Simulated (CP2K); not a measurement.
GaP:

```xyz
4
Lattice="3.8417 0.0000 0.0000 -1.9209 3.3270 0.0000 0.0000 0.0000 6.3329" Properties=species:S:1:pos:R:3 pbc="T T T"
Ga    0.0000    2.2180    0.0003
Ga    1.9209    1.1090    3.1668
P     0.0000    2.2180    2.3682
P     1.9209    1.1090    5.5346
```

Measurements of this composition are mostly on another form, of space group No. 216.

Base run:

| Property | Result |
| --- | --- |
| Program | CP2K 2026.2 |
| Functional | LDA |
| Potentials or basis | POTENTIAL_UZH Ga GTH-PBE-q13, P GTH-PBE-q5; TZVP-MOLOPT-PBE-GTH basis |
| Density cutoff | 9184 eV |
| k mesh | 8 × 8 × 4 |
| Occupations | fermi-dirac, width 0.05 eV |
| Spin | no spin polarisation |

Its results: band gap on the k mesh 1.15 eV, direct; pressure -1.1 GPa.

**Question.** After a change of settings the same cell gave: band gap on the k mesh 1.92 eV, direct; pressure -9.2 GPa. Which change was it?
A. functional from LDA to PBEsol
B. functional from LDA to OLYP
C. functional from LDA to M06-L
D. functional from LDA to HLE16

**Answer.** D.

Caveats: the potentials were made for another functional, which shifts forces and pressure; the basis of atomic orbitals isn't converged, which shifts pressures, moduli and gaps; the potentials were made for a functional far from this one (some runs).

Runs at the PBE level aren't shown here.

Run times: 6 timed runs behind this (inputs of 4 atoms) took 72 s to 3.4 min of wall time each (median 95 s), on one thread of Arm Neoverse V2. Of these: LDA band structure, 72 s; PBEsol band structure, 74 s; OLYP single point, 1.7 min; HLE16 single point, 1.7 min; M06-L band structure, 3.4 min. The times give a sense of scale, and aren't a controlled comparison. The hosts were shared with other jobs, which can slow a run.
